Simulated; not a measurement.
# PtSe2: a single-point run

The task is a single-point run on PtSe2. The structure is shown as the input types it.

Method: density functional or hybrid calculation with the settings of its input, plane waves (as first typed).

**What is known from experiment.**

Angle-resolved photoemission on a single crystal, cleaved in situ and held at 20 K, shows a type-II Dirac point on the Γ–A line. It lies 1.48 eV below the Fermi level at kz = 0.37 c*, where c* = 2π/c, and the cone is strongly tilted along the out-of-plane direction [1].

X-ray photoelectron spectroscopy places the main Pt 4f component, assigned to PtSe₂, at about 72.3 eV in films made by selenising platinum layers 0.5 nm [4] and 5 nm [2] thick. Both spectra also contain smaller contributions from oxides and unreacted metal [2, 4]. A film grown by metal-organic chemical vapour deposition gives 73.3 eV, with C 1s as the charge reference [5]. The two positions differ by 1.0 eV, so the absolute binding energy is less certain than either figure suggests.

Raman spectroscopy at room temperature gives the in-plane Eg mode at about 175 cm⁻¹ and the out-of-plane A1g mode at 205 cm⁻¹ in a bulk crystal [1]. Selenised films give about 176 and 210 cm⁻¹, the Eg mode rising slightly as the film becomes thinner [2]. Rounded positions near 200 and 300 cm⁻¹, given for Eg and A1g in bulk and atomically thin samples [3], conflict with these measurements and should not be used for comparison. Anharmonicity and thermal expansion should put the room-temperature frequencies slightly below those of a static harmonic calculation.

A weaker feature near 230 cm⁻¹ in selenised films is attributed to a longitudinal optical mode by analogy with related layered compounds [2]. In the film from 0.5 nm of platinum it resolves into peaks near 230 and 237 cm⁻¹, assigned jointly to the A2u and Eu longitudinal modes [4].

Low-frequency Raman and coherent phonon spectroscopy follow the layer-breathing modes of films grown by molecular beam epitaxy on ZnO(0001). Through a linear chain model, these yield C33 = 31.8 ± 0.95 GPa and, extrapolated to the bulk, a cross-plane longitudinal sound velocity of 1873 ± 42 m/s [6].

Sources

[1] "Experimental evidence of type-II Dirac fermions in PtSe2" (2017, arXiv:1703.04242)
[2] "High-performance hybrid electronic devices from layered PtSe2 films grown at low temperature" (2016, arXiv:1606.08673)
[3] "Atomically thin noble metal dichalcogenide: a broadband mid-infrared semiconductor" (2018, doi:10.1038/s41467-018-03935-0)
[4] "Raman Characterization of Platinum Diselenide Thin Films" (2015, arXiv:1512.09317)
[5] "Metal-Organic Chemical Vapor Deposition of PtSe2" (2023, arXiv:2301.13709)
[6] "Phonon dynamics and thermal conductivity of PtSe2 thin films: Impact of crystallinity and film thickness on heat dissipation" (2021, arXiv:2111.13395)

This is context; the session makes no direct comparison.

## Step 1: Starting point

It takes space group P-3m1 (No. 164, trigonal). Conventional cell: a = 3.729 Å, b = 3.729 Å, c = 5.277 Å, α = 90.00°, β = 90.00°, γ = 120.00°. Pt (site symmetry -3m) has 6 Se at 2.51 Å as nearest neighbours. Around Se (site symmetry 3m) lie 3 Pt at 2.51 Å.

As a file:

```cif
data_structure
_symmetry_space_group_name_H-M 'P-3m1'
_symmetry_Int_Tables_number 164
_cell_length_a 3.7287
_cell_length_b 3.7287
_cell_length_c 5.2772
_cell_angle_alpha 90.000
_cell_angle_beta 90.000
_cell_angle_gamma 120.000
_cell_volume 63.54
loop_
_atom_site_label
_atom_site_type_symbol
_atom_site_symmetry_multiplicity
_atom_site_Wyckoff_symbol
_atom_site_fract_x
_atom_site_fract_y
_atom_site_fract_z
_atom_site_occupancy
Pt1 Pt 1 a 0.00000 0.00000 0.00000 1
Se1 Se 2 d 0.33333 0.66667 0.24622 1
```

## Step 2: Input and run

The input, input.yaml:

```yaml
crystal:
  lattice:
    - [3.7286503858, 0.0, 0.0]
    - [-1.8643251929, 3.229105956, 0.0]
    - [0.0, 0.0, 5.2771564047]
  atoms:
    - { symbol: Pt, position: [0.0, 0.0, 0.0] }
    - { symbol: Se, position: [0.3333333333, 0.6666666667, 0.2462189036] }
    - { symbol: Se, position: [0.6666666667, 0.3333333333, 0.7537810964] }
kpoints:
  mp_grid: { grid: [6, 6, 4] }
hamiltonian:
  xc: pbe
scf:
  occupations: { method: fermi_dirac, width: 0.02 }
  n_extra_bands: 4
  max_iter: 92
output:
  forces: true
  stress: true
  eigenvalues: true
basis:
  ecutwfc: 80
```

Launch:

```console
$ dft run input.yaml --threads 4 --pin off --max-ram 3686MiB --backend cpu --events-out ev --progress --plain --runs-dir out
```

Q: Will this input give a usable result? If not, why, and what should change?

This run ends as converged, with warnings (cutoff below recommended). It gives a pressure of 438 GPa and a largest force of 14.0 eV/Å, which is large; a structure far from rest gives such values too, whatever the setting.

In the input, basis.ecutwfc is 80. The cutoff lies far under what these potentials need. The potentials' recommended cutoff is 420 eV.

Run again and compare: delete basis.ecutwfc (the default then holds).

Run times: of two timed runs behind this (inputs of 3 atoms), the shorter needed 3.5 s of wall time and the longer 8.2 s, on 4 threads (processor not recorded). For example: PBE single point, 8.2 s. The program was a development build.
